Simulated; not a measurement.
Runs of the program on TiSi. It takes space group Cmmm (No. 65, orthorhombic). The conventional cell has a = 3.632 Å, b = 4.235 Å, c = 3.804 Å, α = 90.00°, β = 90.00°, γ = 90.00°. Ti (site symmetry mmm) is surrounded by 8 Si at 2.63 to 2.85 Å and 4 Ti at 2.79 Å. Si (site symmetry mmm) has 8 Ti at 2.63 to 2.85 Å and 4 Si at 2.79 Å as nearest neighbours. The cell comes from a database or a generator and needn't be the stable form of this composition.

```csv
task,level,cell,cutoff (eV),basis error allowed,gap on the mesh (eV),pressure (GPa),V0 of scaled cells (Å³/atom),B0 (GPa)
equation of state,r2SCAN,as given,-,0.001 eV/atom,-,-,14.44,143
equation of state,PBEsol,as given,-,0.0005 eV/atom,-,-,14.18,147
single point,PBEsol,as given,239,0.001 eV/atom,none,-4.3,-,-
single point,PBEsol,"atoms moved at random, drawn with an rms of 0.05 Å",239,0.001 eV/atom,none,-4.3,-,-
equation of state,LDA,as given,-,0.001 eV/atom,-,-,(a),(b)
```

Alike in all rows: potentials or basis all-electron LAPW, scalar-relativistic; no spin polarisation; k mesh 10 × 10 × 7; smearing fermi-dirac 0.05 eV.

Task: Estimate the missing entries.

Result: (a) 13.82; (b) 154.

Caveats: the cell was scaled at fixed shape and fractional positions, which overstates the stiffness of a crystal with free parameters, most of all of layers and chains (some runs).

A gap of «none» marks a metal or a gap under the smearing width.

Wall-clock times with 2 atoms in the input: PBEsol single point (2 runs), 14 to 66 s each; LDA equation of state, 76 s; r2SCAN equation of state, 1.8 min; PBEsol equation of state, 1.8 min. They ran on one thread of Arm Neoverse V2 or Intel Xeon Platinum 8488C (Sapphire Rapids). The times give a sense of scale, and aren't a controlled comparison. The hosts were shared, so the times are rough. The program was a development build.
